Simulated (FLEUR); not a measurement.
# Mg2Ge (Fm-3m) in FLEUR: convergence with minDistance

Aim: find how far minDistance must go before the results for Mg2Ge settle, at PBEsol. This setting moves, with any that are tied to it; all else stays.

Program: FLEUR MaX-R8.1 (later development tree). These are calculated values, not measurements. Logs are shortened: lines on timing, memory, paths and dates and some standing lists are left out, and cuts for length are marked.

## 1. The structure

The structure is cubic, space group Fm-3m (No. 225). The conventional cell has a = 6.378 Å, b = 6.378 Å, c = 6.378 Å, α = 90.00°, β = 90.00°, γ = 90.00°. Ge (site symmetry m-3m) has 8 Mg at 2.76 Å as nearest neighbours. Around Mg (site symmetry -43m) lie 4 Ge at 2.76 Å.

## 2. With minDistance 1e-06

Input file inp.xml:

```xml
<?xml version="1.0" encoding="UTF-8" standalone="no"?>
<fleurInput fleurInputVersion="0.39">
   <comment>
      Mg2Ge                                                                                               
   </comment>
   <calculationSetup>
      <cutoffs Kmax="4.38" Gmax="13.6" GmaxXC="13.6" numbands="0"/>
      <scfLoop itmax="60" minDistance="0.000001" maxIterBroyd="15" imix="Anderson" alpha="0.05" precondParam="0.0" spinf="2.0" sdNocoIR="T"/>
      <coreElectrons ctail="T" frcor="F" kcrel="0" coretail_lmax="0"/>
      <xcFunctional name="PBEs" relativisticCorrections="F"/>
      <magnetism jspins="1"/>
      <soc l_soc="F" theta="0.0" phi="0.0" spav="F"/>
      <expertModes spex="0" secvar="F"/>
      <geometryOptimization l_f="T" forcealpha="1.0" forcemix="BFGS" epsdisp="0.0005" epsforce="0.0002"/>
      <ldaU l_linMix="F" mixParam="0.05" spinf="1.0"/>
   </calculationSetup>
   <cell>
      <bzIntegration valenceElectrons="42.0" mode="hist" fermiSmearingEnergy="0.00183747">
         <kPointListSelection listName="default-1"/>
         <!-- k-points included here -->
         <xi:include xmlns:xi="http://www.w3.org/2001/XInclude" href="kpts.xml"> </xi:include>
      </bzIntegration>
      <!-- symmetry operations included here -->
      <xi:include xmlns:xi="http://www.w3.org/2001/XInclude" href="sym.xml"> </xi:include>
      <bulkLattice scale="1.0">
         <bravaisMatrix>
            <row-1>    0.0000000000000000     6.0263366113494001     6.0263366113494001</row-1>
            <row-2>    6.0263366113494001     0.0000000000000000     6.0263366113494001</row-2>
            <row-3>    6.0263366113494001     6.0263366113494001     0.0000000000000000</row-3>
         </bravaisMatrix>
      </bulkLattice>
   </cell>
   <atomSpecies>
      <species name="Germanium (Ge)" element="Ge" atomicNumber="32">
         <mtSphere radius="2.54" gridPoints="849" logIncrement="0.015"/>
         <atomicCutoffs lmax="10" lnonsphr="10"/>
         <electronConfig flipSpins="F">
            <coreConfig>(1s1/2) (2s1/2) (2p1/2) (2p3/2)</coreConfig>
            <valenceConfig>(3s1/2) (3p1/2) (3p3/2) (4s1/2) (3d3/2) (3d5/2) (4p1/2) (4p3/2)</valenceConfig>
            <stateOccupation state="(4p1/2)" spinUp="0.333333" spinDown="0.333333"/>
            <stateOccupation state="(4p3/2)" spinUp="0.666667" spinDown="0.666667"/>
         </electronConfig>
         <energyParameters s="4" p="4" d="3" f="4"/>
         <lo type="SCLO" l="0" n="3" eDeriv="0"/>
         <lo type="SCLO" l="1" n="3" eDeriv="0"/>
         <lo type="SCLO" l="1" n="3" eDeriv="1"/>
         <lo type="HELO" l="2" n="4" eDeriv="0"/>
         <lo type="HELO" l="2" n="4" eDeriv="1"/>
         <lo type="SCLO" l="3" n="4" eDeriv="2"/>
      </species>
      <species name="Magnesium (Mg)" element="Mg" atomicNumber="12">
         <mtSphere radius="2.24" gridPoints="751" logIncrement="0.015"/>
         <atomicCutoffs lmax="9" lnonsphr="9"/>
         <electronConfig flipSpins="F">
            <coreConfig>(1s1/2)</coreConfig>
            <valenceConfig>(2s1/2) (2p1/2) (2p3/2) (3s1/2)</valenceConfig>
         </electronConfig>
         <energyParameters s="3" p="2" d="3" f="4"/>
         <lo type="SCLO" l="0" n="2" eDeriv="0"/>
         <lo type="HELO" l="1" n="3" eDeriv="0"/>
         <lo type="HELO" l="1" n="3" eDeriv="1"/>
         <lo type="SCLO" l="2" n="3" eDeriv="2"/>
         <lo type="SCLO" l="3" n="4" eDeriv="2"/>
      </species>
   </atomSpecies>
   <atomGroups>
      <atomGroup species="Germanium (Ge)">
         <relPos label="                   1">.0000000000 .0000000000 .0000000000</relPos>
         <force calculate="T" relaxXYZ="TTT"/>
      </atomGroup>
      <atomGroup species="Magnesium (Mg)">
         <relPos label="                   2">-1.000/4.000 -1.000/4.000 -1.000/4.000</relPos>
         <relPos label="                   3">1.000/4.000 1.000/4.000 1.000/4.000</relPos>
         <force calculate="T" relaxXYZ="TTT"/>
      </atomGroup>
   </atomGroups>
   <output dos="F" band="F" slice="F">
      <checks vchk="F" cdinf="F"/>
      <bandDOS minEnergy="-.5*Htr" maxEnergy="0.5*Htr" sigma="0.015" storeEVData="T"/>
      <vacuumDOS vacdos="F" integ="F" star="F" nstars="0" locx1="0.0" locy1="0.0" locx2="0.0" locy2="0.0" nstm="0" tworkf="0.0"/>
      <unfoldingBand unfoldBand="F" supercellX="1" supercellY="1" supercellZ="1"/>
      <plotting iplot="0" polar="F">
         <plot TwoD="T" vec1="  1.0  0.0  0.0" vec2="  0.0  1.0  0.0" vec3="  0.0  0.0  1.0" zero="  0.0  0.0  0.0" file="plot"/>
      </plotting>
      <chargeDensitySlicing numkpt="0" minEigenval="0.0" maxEigenval="0.0" nnne="0" pallst="F"/>
      <specialOutput eonly="F"/>
      <moessbauerParams electricFieldGradient="T" isomerShift="T" coreHyperfine="T" valenceHyperfine="T"/>
      <magneticCircularDichroism mcd="F" energyLo="-10.0" energyUp="0.0"/>
   </output>
  <!-- We include the file relax.xml here to enable relaxations (see documentation) -->
  <xi:include xmlns:xi="http://www.w3.org/2001/XInclude" href="relax.xml"> <xi:fallback/> </xi:include>
</fleurInput>
```

Input file crystal.txt:

```
Mg2Ge
&input cartesian=F /
0.0000000000  3.1890000000  3.1890000000
3.1890000000  0.0000000000  3.1890000000
3.1890000000  3.1890000000  0.0000000000
1.8897261246
1.0 1.0 1.0

3
32 0.0000000000  0.0000000000  0.0000000000
12 0.7500000000  0.7500000000  0.7500000000
12 0.2500000000  0.2500000000  0.2500000000

&kpt div1=6 div2=6 div3=6 gamma=T /
```

Potentials or basis: all-electron, FLAPW.

Started as:

```sh
$ inpgen -f crystal.txt -profile fastHighL
$ # inp.xml edited to the form shown
$ fleur_MPI
```

Run time: 81 s. Hardware: 1 thread of Arm Neoverse V1, shared host; peak memory 0.07 GiB.

Results:

| Item | Value |
| --- | --- |
| Free energy | -67957.6610 eV |
| Band gap on the k mesh | 0.08 eV, indirect (least direct gap 1.01 eV) |
| Valence electrons inside the program's atomic spheres | Ge 21.05; Mg 8.52 (radii Ge 2.54, Mg 2.24 bohr) |

## 3. With minDistance 1e-05

Changes to inp.xml since step 2:

```diff
@@ -7,3 +7,3 @@
       <cutoffs Kmax="4.38" Gmax="13.6" GmaxXC="13.6" numbands="0"/>
-      <scfLoop itmax="60" minDistance="0.000001" maxIterBroyd="15" imix="Anderson" alpha="0.05" precondParam="0.0" spinf="2.0" sdNocoIR="T"/>
+      <scfLoop itmax="60" minDistance="0.00001" maxIterBroyd="15" imix="Anderson" alpha="0.05" precondParam="0.0" spinf="2.0" sdNocoIR="T"/>
       <coreElectrons ctail="T" frcor="F" kcrel="0" coretail_lmax="0"/>
```

crystal.txt is that of step 2.

Potentials or basis: all-electron, FLAPW.

Started as:

```sh
$ inpgen -f crystal.txt -profile fastHighL
$ # inp.xml edited to the form shown
$ fleur_MPI
```

It took 81 s on 1 thread of Arm Neoverse V1, shared host; peak memory 0.07 GiB.

What came out:

```yaml
Free_energy: -67957.6610 eV
Band_gap_on_the_k_mesh: 0.08 eV, indirect (least direct gap 1.01 eV)
Valence_electrons_inside_the_program's_atomic_spheres: Ge 21.05; Mg 8.52 (radii Ge 2.54, Mg 2.24 bohr)
```

## 4. With minDistance 0.0001

Changes to inp.xml since step 3:

```diff
@@ -7,3 +7,3 @@
       <cutoffs Kmax="4.38" Gmax="13.6" GmaxXC="13.6" numbands="0"/>
-      <scfLoop itmax="60" minDistance="0.00001" maxIterBroyd="15" imix="Anderson" alpha="0.05" precondParam="0.0" spinf="2.0" sdNocoIR="T"/>
+      <scfLoop itmax="60" minDistance="0.0001" maxIterBroyd="15" imix="Anderson" alpha="0.05" precondParam="0.0" spinf="2.0" sdNocoIR="T"/>
       <coreElectrons ctail="T" frcor="F" kcrel="0" coretail_lmax="0"/>
```

crystal.txt is that of step 3.

Started as:

```sh
$ inpgen -f crystal.txt -profile fastHighL
$ # inp.xml edited to the form shown
$ fleur_MPI
```

Run time: 70 s. Hardware: 1 thread of Arm Neoverse V1, shared host; peak memory 0.07 GiB.

What came out:

```yaml
Free_energy: -67957.6610 eV
Band_gap_on_the_k_mesh: 0.08 eV, indirect (least direct gap 1.01 eV)
Valence_electrons_inside_the_program's_atomic_spheres: Ge 21.05; Mg 8.52 (radii Ge 2.54, Mg 2.24 bohr)
```

## 5. With minDistance 0.001

Changes to inp.xml since step 4:

```diff
@@ -7,3 +7,3 @@
       <cutoffs Kmax="4.38" Gmax="13.6" GmaxXC="13.6" numbands="0"/>
-      <scfLoop itmax="60" minDistance="0.0001" maxIterBroyd="15" imix="Anderson" alpha="0.05" precondParam="0.0" spinf="2.0" sdNocoIR="T"/>
+      <scfLoop itmax="60" minDistance="0.001" maxIterBroyd="15" imix="Anderson" alpha="0.05" precondParam="0.0" spinf="2.0" sdNocoIR="T"/>
       <coreElectrons ctail="T" frcor="F" kcrel="0" coretail_lmax="0"/>
```

crystal.txt is that of step 4.

Started as:

```sh
$ inpgen -f crystal.txt -profile fastHighL
$ # inp.xml edited to the form shown
$ fleur_MPI
```

Wall time 61 s (1 thread of Arm Neoverse V1, shared host); peak memory 0.07 GiB.

What came out:

```yaml
Free_energy: -67957.6610 eV
Band_gap_on_the_k_mesh: 0.08 eV, indirect (least direct gap 1.01 eV)
Valence_electrons_inside_the_program's_atomic_spheres: Ge 21.05; Mg 8.52 (radii Ge 2.54, Mg 2.24 bohr)
```

## 6. With minDistance 0.01

Changes to inp.xml since step 5:

```diff
@@ -7,3 +7,3 @@
       <cutoffs Kmax="4.38" Gmax="13.6" GmaxXC="13.6" numbands="0"/>
-      <scfLoop itmax="60" minDistance="0.001" maxIterBroyd="15" imix="Anderson" alpha="0.05" precondParam="0.0" spinf="2.0" sdNocoIR="T"/>
+      <scfLoop itmax="60" minDistance="0.01" maxIterBroyd="15" imix="Anderson" alpha="0.05" precondParam="0.0" spinf="2.0" sdNocoIR="T"/>
       <coreElectrons ctail="T" frcor="F" kcrel="0" coretail_lmax="0"/>
```

crystal.txt is that of step 5.

Potentials or basis: all-electron, FLAPW.

Started as:

```sh
$ inpgen -f crystal.txt -profile fastHighL
$ # inp.xml edited to the form shown
$ fleur_MPI
```

Run time: 56 s. Hardware: 1 thread of Arm Neoverse V1, shared host; peak memory 0.07 GiB.

What came out:

```yaml
Free_energy: -67957.6610 eV
Band_gap_on_the_k_mesh: 0.08 eV, indirect (least direct gap 1.01 eV)
Valence_electrons_inside_the_program's_atomic_spheres: Ge 21.05; Mg 8.52 (radii Ge 2.54, Mg 2.24 bohr)
```

## 7. With minDistance 0.03

Changes to inp.xml since step 6:

```diff
@@ -7,3 +7,3 @@
       <cutoffs Kmax="4.38" Gmax="13.6" GmaxXC="13.6" numbands="0"/>
-      <scfLoop itmax="60" minDistance="0.01" maxIterBroyd="15" imix="Anderson" alpha="0.05" precondParam="0.0" spinf="2.0" sdNocoIR="T"/>
+      <scfLoop itmax="60" minDistance="0.03" maxIterBroyd="15" imix="Anderson" alpha="0.05" precondParam="0.0" spinf="2.0" sdNocoIR="T"/>
       <coreElectrons ctail="T" frcor="F" kcrel="0" coretail_lmax="0"/>
```

crystal.txt is that of step 6.

Started as:

```sh
$ inpgen -f crystal.txt -profile fastHighL
$ # inp.xml edited to the form shown
$ fleur_MPI
```

Wall time 46 s (1 thread of Arm Neoverse V1, shared host); peak memory 0.07 GiB.

Results:

```
Free energy                                           : -67957.6610 eV
Band gap on the k mesh                                : 0.08 eV, indirect (least direct gap 1.01 eV)
Valence electrons inside the program's atomic spheres : Ge 21.05; Mg 8.52 (radii Ge 2.54, Mg 2.24 bohr)
```

## 8. With minDistance 0.1

Changes to inp.xml since step 7:

```diff
@@ -7,3 +7,3 @@
       <cutoffs Kmax="4.38" Gmax="13.6" GmaxXC="13.6" numbands="0"/>
-      <scfLoop itmax="60" minDistance="0.03" maxIterBroyd="15" imix="Anderson" alpha="0.05" precondParam="0.0" spinf="2.0" sdNocoIR="T"/>
+      <scfLoop itmax="60" minDistance="0.1" maxIterBroyd="15" imix="Anderson" alpha="0.05" precondParam="0.0" spinf="2.0" sdNocoIR="T"/>
       <coreElectrons ctail="T" frcor="F" kcrel="0" coretail_lmax="0"/>
```

crystal.txt is that of step 7.

Potentials or basis: all-electron, FLAPW.

Started as:

```sh
$ inpgen -f crystal.txt -profile fastHighL
$ # inp.xml edited to the form shown
$ fleur_MPI
```

Log:

```text
Welcome to FLEUR        (www.flapw.de)
      MaX-Release 8.1          (www.max-centre.eu)

 ========== k-point set info ==========
 Selected k-point list: default-1
 k-point list type: mesh
 6 x 6 x 6
 Number of k points: 16

 ------------Calculation Setup---------------------------
 Number of MPI-tasks      :            1
 Number of PE/node        :            1
 Number of OMP-threads    :            1
 Most efficient MPI parallelization for:
           1           2           4           8          16
 Additional eigenvalue parallelization possible
 Number of basis functions:          762
 Approximate size of matrices (H+S) per k-point:         0.009 GB
 --------------------------------------------------------
 Iteration:     1   Distance:       5.44675419 me/bohr^3
 Iteration:     2   Distance:       5.04656001 me/bohr^3
 Iteration:     3   Distance:       2.13230745 me/bohr^3
 Iteration:     4   Distance:       1.17631149 me/bohr^3
 Iteration:     5   Distance:       1.10758088 me/bohr^3
 Iteration:     6   Distance:       0.15186695 me/bohr^3
 Iteration:     7   Distance:       0.13129551 me/bohr^3
 Iteration:     8   Distance:       0.02013876 me/bohr^3

 ********************************************************************
 Run finished successfully
 Stop message:
   Structural relaxation: Done
 ********************************************************************
```

out.xml (last iteration):

```text
<iteration numberForCurrentRun="    9" overallNumber="    9">
         <energyParameters units="Htr">
            <atomicEP atomType="1" spin="1" branch="4s" branchLowest="-5.80" branchHighest="0.44" value="-0.1299052163"/>
            <atomicEP atomType="1" spin="1" branch="4p" branchLowest="-3.86" branchHighest="1.01" value="0.1099126627"/>
            <atomicEP atomType="1" spin="1" branch="3d" branchLowest="-9.99" branchHighest="-0.69" value="-0.6912760146"/>
            <atomicEP atomType="1" spin="1" branch="4f" branchLowest="-9.99" branchHighest="2.76" value="0.4906341716"/>
            <loAtomicEP atomType="1" spin="1" branch="3s" branchLowest="-49.98" branchHighest="-5.80" value="-5.7980126526"/>
            <loAtomicEP atomType="1" spin="1" branch="3p" branchLowest="-43.63" branchHighest="-3.86" value="-3.8635317770"/>
            <loAtomicEP atomType="1" spin="1" branch="3p" branchLowest="-43.63" branchHighest="-3.86" value="-3.8635317770"/>
            <heloAtomicEP atomType="1" spin="1" branch="4d" branchLowest="1.55" branchHighest="1.55" value="1.5513763699"/>
            <heloAtomicEP atomType="1" spin="1" branch="4d" branchLowest="1.55" branchHighest="1.55" value="1.5513763699"/>
            <loAtomicEP atomType="1" spin="1" branch="4f" branchLowest="-9.99" branchHighest="2.76" value="0.4906363837"/>
            <atomicEP atomType="2" spin="1" branch="3s" branchLowest="-2.61" branchHighest="1.66" value="0.0593189146"/>
            <atomicEP atomType="2" spin="1" branch="2p" branchLowest="-9.99" branchHighest="-1.38" value="-1.3960071675"/>
[... 88 lines left out ...]
               <coreElectrons value="-1349.2505905890"/>
               <valenceElectrons value="-68.8247482928"/>
            </sumOfEigenvalues>
            <densityCoulombPotentialIntegral value="-3815.1643197749"/>
            <densityEffectivePotentialIntegral value="-3959.5069968836"/>
            <chargeDenXCDenIntegral value="-110.2450169406"/>
            <FockExchangeEnergyValence value="0.0000000000"/>
            <FockExchangeEnergyCore value="0.0000000000"/>
            <atomTypeDependentContributions atomType="1">
               <electronNucleiInteractionDifferentMTs value="2528.7520992838"/>
               <MadelungTerm value="-8.7453806460"/>
            </atomTypeDependentContributions>
            <atomTypeDependentContributions atomType="2">
               <electronNucleiInteractionDifferentMTs value="474.5522667276"/>
               <MadelungTerm value="-8.9526421510"/>
            </atomTypeDependentContributions>
            <tkbTimesEntropy value="0.0000700053"/>
            <freeEnergy value="-2497.3979776400"/>
            <extrapolationTo0K value="-2497.3979426373"/>
         </totalEnergy>
         <totalForcesOnRepresentativeAtoms units="Htr/bohr">
            <forceTotal atomType="1" x="0.000000" y="0.000000" z="0.000000" F_x="0.00000000" F_y="0.00000000" F_z="0.00000000"/>
            <forceTotal atomType="2" x="-3.013168" y="-3.013168" z="-3.013168" F_x="0.00000000" F_y="0.00000000" F_z="0.00000000"/>
         </totalForcesOnRepresentativeAtoms>
      </iteration>
```

Wall time 46 s (1 thread of Arm Neoverse V1, shared host); peak memory 0.07 GiB.

What came out:

```
Free energy                                           : -67957.6610 eV
Band gap on the k mesh                                : 0.08 eV, indirect (least direct gap 1.01 eV)
Valence electrons inside the program's atomic spheres : Ge 21.05; Mg 8.52 (radii Ge 2.54, Mg 2.24 bohr)
```

## 9. Result

```csv
minDistance,"energy less the tightest run, at zero smearing (meV/atom)",SCF cycles,CPU time (s),peak memory (GiB)
1e-06,0.00,16,81,0.07
1e-05,0.00,16,81,0.07
0.0001,0.00,14,70,0.07
0.001,0.00,12,61,0.07
0.01,0.00,11,56,0.07
0.03,0.00,9,46,0.07
0.1,0.00,9,46,0.07
```

Against the tightest run, the energy stays within 1 meV/atom from 1e-06 on. The tightest run that finished is the yardstick and may itself not be fully converged.
